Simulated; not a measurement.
Crystal: TaSe2.

```xyz
3
Lattice="3.5098 0.0000 0.0000 -1.7549 3.0396 0.0000 0.0000 0.0000 6.5996" Properties=species:S:1:pos:R:3 pbc="T T T"
Ta    0.0000    0.0000    0.0000
Se    0.0000    2.0264    1.6275
Se    1.7549    1.0132    4.9721
```

The cell is a database's computed one.

```yaml
Program: an electronic-structure code
Task: relaxation of cell and atoms
Functional: PBEsol
Potentials_or_basis: built-in PAW
Cutoff: "420 eV (not typed: the program's choice for these potentials)"
k_mesh: 9 × 9 × 4
Occupations: fermi-dirac, width 0.05 eV
Spin: no spin polarisation
```

At the start: volume 23.47 Å³/atom.

**Question.** How do energy, volume and symmetry change on relaxing?

**Answer.** It ends after 7 steps and the volume is 21.29 Å³/atom (-9.3 %); space group P-3m1 (No. 164, to 0.05 Å).

The path:
| step | energy change (eV) | largest force (eV/Å) | volume (Å³) |
| --- | --- | --- | --- |
| 1 | 0.0000 | 0.0207 | 70.41 |
| 2 | -0.0139 | 0.2113 | 62.68 |
| 3 | -0.0529 | 0.0087 | 65.75 |
| 4 | -0.0571 | 0.0052 | 64.48 |
| 5 | -0.0578 | 0.0047 | 63.72 |
| 6 | -0.0578 | 0.0022 | 63.87 |
| 7 | -0.0569 | 0.0025 | 63.87 |

Final structure:
```
Ta Se
1.0
     3.42062    0.00000    0.00000
    -1.71031    2.96234    0.00000
     0.00000    0.00000    6.30290
Ta Se
1 2
Cartesian
  0.0000 0.0000 0.0000
  0.0000 1.9749 1.6670
  1.7103 0.9874 4.6359
```

Caveat: the plane-wave basis is chosen anew once the cell has moved, so the energies of steps on either side of that aren't comparable; this functional lacks dispersion, which binds the layers, so the pressure and a relaxed spacing across them are unreliable; the PAW data sets come from PBE, with cores solved anew for the run's functional, which leaves a small shift of forces and pressure.

Timing: the PBEsol cell relaxation behind this (3 atoms in its input) took 15 s on 2 threads of Intel Xeon Platinum 8259CL (Skylake/Cascade Lake), with a peak memory of 0.48 GiB. Command: `dft run input.yaml --threads 2 --pin off --max-ram 5632MiB --backend cpu --events-out ev --progress --plain --runs-dir out`. The host was shared with other jobs. The program was a development build.
